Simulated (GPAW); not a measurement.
# GaAs (F-43m) in GPAW: notebook, part 3 of 3

GPAW 26.7.0.

### 6 One-shot levels on a semilocal density, r2SCAN

Contents of run.py:

```python
import numpy as np
from ase import Atoms
from ase.dft.bandgap import bandgap
from ase.io import write
from ase.units import Ha
from gpaw import GPAW, PW
from gpaw.hybrids.energy import non_self_consistent_energy
from gpaw.new.pw.nschse import non_self_consistent_matrix_elements

atoms = Atoms(['As', 'Ga'],
              cell=[[0.0, 2.82685, 2.82685],
                    [2.82685, 0.0, 2.82685],
                    [2.82685, 2.82685, 0.0]],
              scaled_positions=[[0.75, 0.75, 0.75],
                                [0.0, 0.0, 0.0]],
              pbc=True)

calc = GPAW(mode=PW(450),
            xc='MGGA_X_R2SCAN+MGGA_C_R2SCAN',
            kpts={'size': (6, 6, 6), 'gamma': True},
            occupations={'name': 'fermi-dirac', 'width': 0.05},
            nbands=11,
            convergence={'density': 1e-06, 'bands': 9},
            maxiter=80,
            txt='gpaw.txt')
atoms.calc = calc
energy = atoms.get_potential_energy()
calc.write('gs.gpw')
write('result.traj', atoms)
print(f'Energy: {energy:.6f} eV')
print('Fermi level:', round(calc.get_fermi_level(), 4), 'eV')
print(f'Gap: {bandgap(calc)[0]:.4f} eV, direct: {bandgap(calc, direct=True)[0]:.4f} eV')

calc.write('wfs.gpw', mode='all')
eps = calc.eigenvalues()
free = calc.get_potential_energy(force_consistent=True)
semilocal_x = free + calc.get_xc_difference('MGGA_X_R2SCAN')  # without correlation
exact_x = non_self_consistent_energy(calc, 'EXX').sum()
h_x = non_self_consistent_matrix_elements(GPAW('wfs.gpw').dft, 'MGGA_X_R2SCAN')
h_exx = non_self_consistent_matrix_elements(GPAW('wfs.gpw').dft, 'EXX')
shift = np.einsum('sknn->skn', h_exx - h_x).real * Ha
np.savetxt('shift.dat', shift[..., :9].reshape((-1, 9)), fmt='%.4f')
occupied = eps < calc.get_fermi_level()
for name, a in {'r2SCAN0': 0.25, 'r2SCANh': 0.1, 'r2SCAN50': 0.5, 'r2SCAN-EpsX': 0.08}.items():
    levels = (eps + a * shift)[..., :9]
    gap = levels[~occupied[..., :9]].min() - levels[occupied[..., :9]].max()
    print(f'{name}: share {a}, energy {free + a * (exact_x - semilocal_x):.6f} eV, gap {gap:.4f} eV')
```

Potentials or basis: GPAW PAW data sets (gpaw-data 1.2.1), pw.

Started as:

```
$ OMP_NUM_THREADS=1 python run.py
```

gpaw.txt:

```text
__  _  _
 | _ |_)|_||  |
 |__||  | ||/\| - 26.7.0

Input parameters:
  mode=PW(ecut=450.00000000000006),
  convergence={'density': 1e-06, 'bands': 9},
  kpts=MonkhorstPack(size=(6, 6, 6), gamma=True),
  maxiter=80,
  nbands=11,
  occupations=Occupations(name='fermi-dirac', width=0.05),
  xc=XC(name='MGGA_X_R2SCAN+MGGA_C_R2SCAN')

Diagonalizing LCAO Hamiltonian
Converting LCAO to pw mode

                    As

       Ga

Atoms  # Å, Bohr magnetons
|   | symbol |        x |        y |        z |    initial magnetic moments |
|---|--------|----------|----------|----------|-----------------------------|
| 0 |     As | 4.240275 | 4.240275 | 4.240275 | ( 0.0000,  0.0000,  0.0000) |
| 1 |     Ga | 0.000000 | 0.000000 | 0.000000 | ( 0.0000,  0.0000,  0.0000) |

Unit cell  # Å
| periodic |        x |        y |        z |  lengths |    angles |
|----------|----------|----------|----------|----------|-----------|
|      yes | 0.000000 | 2.826850 | 2.826850 | 3.997770 | 60.000000 |
|      yes | 2.826850 | 0.000000 | 2.826850 | 3.997770 | 60.000000 |
|      yes | 2.826850 | 2.826850 | 0.000000 | 3.997770 | 60.000000 |

Number of symmetries: 24
Symmetry operations  # r_c * U_cc + t_c -> r_c
|    | kind |            matrix            |
|----|------|------------------------------|
|  0 |  E   |  1, 0, 0,  0, 1, 0,  0, 0, 1 |
|  1 |  σ   |  1, 0, 0,  0, 0, 1,  0, 1, 0 |
|  2 |  σ   |  1, 0,-1,  0, 1,-1,  0, 0,-1 |
|  3 |  C3  |  1, 0,-1,  0, 0,-1,  0, 1,-1 |
|  4 |  C3  |  1,-1, 0,  0,-1, 1,  0,-1, 0 |
[... 127 lines left out ...]
  Fourier metric: weight=20.0, sigma=0.015

occupation numbers:
  Fermi-Dirac:
    width: 0.0500  # eV

poisson solver:
  ecut: 3600.0000000000005  # eV

xc functional:
  name: MGGA_X_R2SCAN+MGGA_C_R2SCAN with 2 nearest neighbor stencil

convergence criteria:
- Maximum integral of absolute [dens]ity change: 1e-06 electrons / valence electron
- Maximum [total energy] change in last 3 cyles: 0.0005 eV / valence electron
- Maximum integral of absolute [eigenst]ate change: 4e-08 eV^2 / valence electron
maximum number of iterations: 80

SCF iterations
|iter     | |      energy | eigst |  dens |
|---------|-|-------------|-------|-------|
|iter:   1| |  -25.048768 | +1.34 |       |
|iter:   2| |  -24.211884 | -0.21 | -0.90 |
|iter:   3| |  -24.251366 | -0.59 | -0.90 |
|iter:   4| |  -24.241417 | -1.85 | -1.13 |
|iter:   5| |  -24.241636 | -3.26 | -2.00 |
|iter:   6| |  -24.241863c| -4.22 | -2.50 |
|iter:   7| |  -24.241867c| -5.97 | -3.42 |
|iter:   8| |  -24.241868c| -6.80 | -3.78 |
|iter:   9| |  -24.241868c| -8.16c| -4.56 |
|iter:  10| |  -24.241868c| -7.96c| -4.85 |
|iter:  11| |  -24.241868c| -8.91c| -6.03c|

Converged in 11 steps
Energy contributions relative to reference atoms: (reference = -114387.645129)

Energy contributions:
  Kinetic:          23.254615
  Coulomb:         -20.041092
  Zero:             -0.098401
  External:          0.000000
  Xc:              -27.356989
  Entropy:          -0.000000
  Spinorbit:         0.000000
  ----------------------------
  Free energy:     -24.241868
  Extrapolated:    -24.241868

dipole moment: (-10.960597, -10.960597, -10.960597)  # |e|*Ang

Fermi level: 5.219
Eigenvalues  # (at kpt = [0.000, 0.000, 0.000])
| band index |      eig [eV] | occ [0-2] |
|------------|---------------|-----------|
|          0 |        -8.515 |     2.000 |
|          1 |         4.656 |     2.000 |
|          2 |         4.656 |     2.000 |
|          3 |         4.656 |     2.000 |
|          4 |         5.728 |     0.000 |
|          5 |         8.741 |     0.000 |
|          6 |         8.741 |     0.000 |
|          7 |         8.741 |     0.000 |
|          8 |        12.967 |     0.000 |
|          9 |        15.214 |     0.000 |
|         10 |        15.214 |     0.000 |

Gap: 1.072 eV
Transition (v -> c):
  (s=0, k=0, n=3, [0.00, 0.00, 0.00]) -> (s=0, k=0, n=4, [0.00, 0.00, 0.00])
No difference between direct/indirect transitions
# Writing to gs.gpw (mode='')

# Writing to wfs.gpw (mode='all')
```

stdout:

```text
Energy: -24.241868 eV
Fermi level: 5.2193 eV
Gap: 1.0720 eV, direct: 1.0720 eV
IBZ(<points: 16, symmetries: 24>)
Occupied bands: 5
DFT energy: -24.241867520967677 eV
minus DFT-XC energy: 27.356988717373444 eV
Core-core contribution:          -4179.888
Valence-core contribution:         -24.693
Valence-valence contribution:      -57.022
r2SCAN0: share 0.25, energy -22.293478 eV, gap 2.1999 eV
r2SCANh: share 0.1, energy -23.462512 eV, gap 1.5231 eV
r2SCAN50: share 0.5, energy -20.345089 eV, gap 3.3278 eV
r2SCAN-EpsX: share 0.08, energy -23.618383 eV, gap 1.4329 eV
```

shift.dat:

```text
-7.3162 -2.4210 -2.4210 -2.4210 2.0906 2.7003 2.7003 2.7003 2.9455
-7.1707 -3.1042 -2.7672 -2.7672 2.4651 2.4449 3.1096 3.1096 2.7329
-7.2078 -3.2071 -2.5389 -2.5389 2.2660 2.8563 2.8563 2.8343 3.0347
-7.0322 -3.9059 -3.1527 -2.6016 2.6576 2.6098 3.0250 3.0574 2.8259
-6.4500 -4.9692 -4.0884 -3.2074 2.2523 3.5201 3.6710 3.3890 3.1739
-6.7529 -4.4661 -3.3164 -3.3164 2.0164 2.3460 3.8229 3.8229 3.5260
[... 8 lines left out ...]
-6.6191 -5.0017 -3.3533 -3.0592 2.3556 2.8311 3.1212 3.2372 3.2668
-6.6680 -5.1481 -2.8678 -2.8678 2.0909 2.8199 2.8199 2.9083 3.7126
```

Results:

```yaml
Free_energy: -24.2419 eV
Band_gap_on_the_k_mesh: 1.07 eV, direct
```

Band gaps from one-shot exact exchange on these states (eV): r2scan0 2.20, r2scanh 1.52, r2scan50 3.33, r2scan_epsx 1.43

Caveat: energy and the plain gap are those of the semilocal run; the hybrids' values are one shot on its orbitals and mesh; the PAW data sets were made with another functional, which shifts forces and pressure a little.

### 7 Overview

```tsv
task	level	potentials or basis	spin	k mesh	cutoff (eV)	smearing	maxiter	hybrids on these orbitals	oneshot functional	band path	band points	other keys	gap on the mesh (eV)	pressure (GPa)
equation of state	rSCAN	GPAW PAW data sets (gpaw-data 1.2.1), pw	off	8 × 8 × 8	600	fermi-dirac 0.05 eV	150	-	-	-	-	-	-	-
one-shot levels of the hybrid HSE06	LDA	the program's PAW data sets (release 1.2.1) made for this functional, pw	off	5 × 5 × 5	500	fermi-dirac 0.05 eV	150	["HSE06", "YS-PBE0", "HSE03"]	HSE06	-	-	-	0.35	-0.8
band structure	SOGGA	PAW data sets generated in the run's folder for this functional, pw	SOC, no magnetisation	8 × 8 × 8	600	fermi-dirac 0.05 eV	150	-	-	GXWKGLUWLK,UX	80	-	0.39	1.2
dielectric tensor	PBE	GPAW PAW data sets (gpaw-data 1.2.1), pw	off	7 × 7 × 7	450	fermi-dirac 0.001 eV	150	-	-	-	-	-	0.59	-
one-shot levels on a semilocal density	r2SCAN	GPAW PAW data sets (gpaw-data 1.2.1), pw	off	6 × 6 × 6	450	fermi-dirac 0.05 eV	80	-	-	-	-	several, not listed	1.07	-
```

Alike in all rows: cell as given.

Caveats: the PAW data sets were made with another functional, which shifts forces and pressure a little (some runs); energy and the plain gap are those of the semilocal run (some runs); the hybrids' values are one shot on its orbitals and mesh (some runs); the cutoff is short for stress and forces, so pressures can be off by a GPa or more (some runs); spin-orbit coupling was added after a scalar SCF, so levels and gaps hold it while energy, forces, pressure and moments don't (some runs); this program's spin-orbit splittings come out too wide for heavy elements (some runs).

Total energies depend on the potentials used, so only differences within one code and one set of settings carry meaning.

### 8 Against experiment

Step 3. Measured gap of GaAs: 1.412 eV (direct; 300 K; “Evidence of valence band perturbations in GaAsN/GaAs(001): A combined variable-angle spectroscopic ellipsometry and modulated photoreflectance investigation”, 2008, arxiv:0805.2212). This calculation gives 0.35 eV (-1.06 eV). So large a miss can be the level of theory's own, or it may mean another phase, state or a wrong row. 3 values of this kind are on record (1.412 to 1.51 eV); this one was drawn at random among those near their median, those with a stated uncertainty first. Spin-orbit coupling on As, Ga is left out. The value is that of LDA, without temperature or zero-point motion. Semilocal functionals fall short of measured gaps as a rule.

Step 4. Against the measured gap of GaAs, 1.418 eV (direct; 300 K; “Evidence of valence band perturbations in GaAsN/GaAs(001): A combined variable-angle spectroscopic ellipsometry and modulated photoreflectance investigation”, 2008, arxiv:0805.2212), the calculated 0.39 eV is off by -1.03 eV. So large a miss can be the level of theory's own, or it may mean another phase, state or a wrong row. 3 values of this kind are on record (1.412 to 1.51 eV); this one was drawn at random among those near their median, those with a stated uncertainty first. The value is that of SOGGA, without temperature or zero-point motion.

Step 5. The gap isn't set beside the deposited one, since this odd mesh misses points on the zone boundary. Against the measured high-frequency dielectric constant of GaAs, 10.89 (300 K; a printed reference work, textbook), the calculated 12.55 is off by +15.2 %.
